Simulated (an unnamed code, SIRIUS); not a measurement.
# Fitting the PBEsol energy curve of TiRh

```
CELL_PARAMETERS angstrom
3.11520 0.00000 0.00000
0.00000 3.11520 0.00000
0.00000 0.00000 3.11520
ATOMIC_POSITIONS crystal
Rh 0.00000 0.00000 0.00000
Ti 0.50000 0.50000 0.50000
```

The cell comes from a database or a generator and needn't be the stable form of this composition.

The cell was scaled at fixed shape and fractions and run with SIRIUS, PseudoDojo 0.4.1 PBEsol standard (scalar relativistic), cutoff 1202 eV; PBEsol, k mesh 9 × 9 × 9 on the cell of 2 atoms, fermi-dirac occupations of 0.05 eV, no spin polarisation, no spin-orbit coupling. Energies are those that the program minimises, any entropy of the smearing included. For a metal such a mesh isn't converged to the digits shown.

```csv
V (Å³/atom),energy over the lowest row (meV/atom)
14.2088,3.95
14.5111,0.00
14.8134,?
15.1157,15.66
15.4180,33.61
15.7203,57.37
16.0227,86.28
```

Fit the third-order Birch-Murnaghan form, give V0, B0 and B′, and predict the energy left open.

With y = (V0/V)^(2/3), E = E0 + (9 V0 B0/16) [(y - 1)³ B′ + (y - 1)² (6 - 4y)]. Least squares through the rows shown give V0 = 14.5009 Å³/atom, E0 = -0.01 meV, B0 = 207.8 GPa (1 eV/Å³ = 160.218 GPa) and B′ = 4.48, with a largest miss of 0.01 meV. At V = 14.8134 the form with these constants gives 4.19 meV; the run gave 4.19 meV an atom. Other set-ups at this level, from all their volumes (Å³/atom, GPa): unnamed code, all-electron LAPW, scalar-relativistic: V0 14.489, B0 207.5; SIRIUS, all-electron FP-LAPW, apw+lo standard: V0 14.481, B0 204.6.

The curve places the equilibrium below the supplied cell's volume of 15.1157 Å³/atom, so that cell is under tension at this level of theory. The high bulk modulus fits strong Ti-Rh d-d bonding: pooling the electrons of an early and a late transition metal fills mainly bonding and few antibonding d states. The positive B′ reflects the usual asymmetry, with repulsion and kinetic energy rising quickly on compression while d overlap fades on expansion.

The omitted energy is reproduced closely, but it lies between fitted volumes, so it tests the smoothness of the curve rather than its extrapolation. Only one row lies below V0, which leaves B′ resting largely on the expanded side and makes it a weak guide to behaviour under strong compression. The all-electron volumes agree closely with the fit, while the bulk moduli scatter relatively more, as expected for a second derivative. Resistance to uniform compression doesn't establish that the cubic cell would survive a tetragonal or shear distortion.

Wall time with 2 atoms in the input: PBEsol equation of state in the unnamed code, 87 s, on one thread of Arm Neoverse V1. Time covers all that its run computed. The hosts were shared with other jobs. The unnamed code was a development build.
